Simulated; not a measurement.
Set up this calculation, as the native input.

```yaml
Task: single point
Functional: PBEsol
Potentials_or_basis: built-in PAW
Cutoff: "420 eV (not typed: the program's choice for these potentials)"
k_mesh: 9 × 9 × 9
Occupations: fermi-dirac, width 0.05 eV
Spin: collinear spin, ferromagnetic start
Starting_moments: "[0.0, 0.5, 0.5, 0.5] μB"
Fixed_moment: 1.5 μB
```

TaNi3:

```
Ta Ni
1.0
    -1.81350    1.81350    3.72750
     1.81350   -1.81350    3.72750
     1.81350    1.81350   -3.72750
Ta Ni
1 3
Direct
  0.00000 0.00000 0.00000
  0.50000 0.50000 0.00000
  0.25000 0.75000 0.50000
  0.75000 0.25000 0.50000
```

These files were run (other wordings do the same):

input.yaml

```yaml
crystal:
  lattice:
    - [-1.8135, 1.8135, 3.7275]
    - [1.8135, -1.8135, 3.7275]
    - [1.8135, 1.8135, -3.7275]
  atoms:
    - { symbol: Ta, position: [0.0, 0.0, 0.0] }
    - { symbol: Ni, position: [0.5, 0.5, 0.0], spin: 0.5 }
    - { symbol: Ni, position: [0.25, 0.75, 0.5], spin: 0.5 }
    - { symbol: Ni, position: [0.75, 0.25, 0.5], spin: 0.5 }
hamiltonian:
  xc: pbesol
  pseudopotentials: { kind: paw }
magnetization:
  spin_polarized: true
  initial_magnetization: 1.5
  spin_locking: { lock_magnetization: hard }
kpoints:
  mp_grid: { grid: [9, 9, 9] }
scf:
  occupations: { method: fermi_dirac, width: 0.05 }
  lower_state_search: "off"
output:
  forces: true
  stress: true
  eigenvalues: true
```

Potentials or basis: built-in PAW.

The run is started by

```bash
$ dft run input.yaml --threads 2 --pin off --max-ram 5632MiB --backend cpu --events-out ev --progress --plain --runs-dir out
```

It gave:

```yaml
Pressure: -4.4 GPa
Net_moment: 1.50 μB per cell
Absolute_moment: 1.51 μB per cell
Site_moments: Ta +0.19; Ni +0.40, +0.36 μB
```

Caveat: the total moment is fixed, so each spin has its own Fermi level; the PAW data sets come from PBE, with cores solved anew for the run's functional, which leaves a small shift of forces and pressure; the thresholds are loose for stress.

Run time: 10 s on 2 threads of Arm Neoverse V2, on a shared host, peak memory 0.5 GiB.
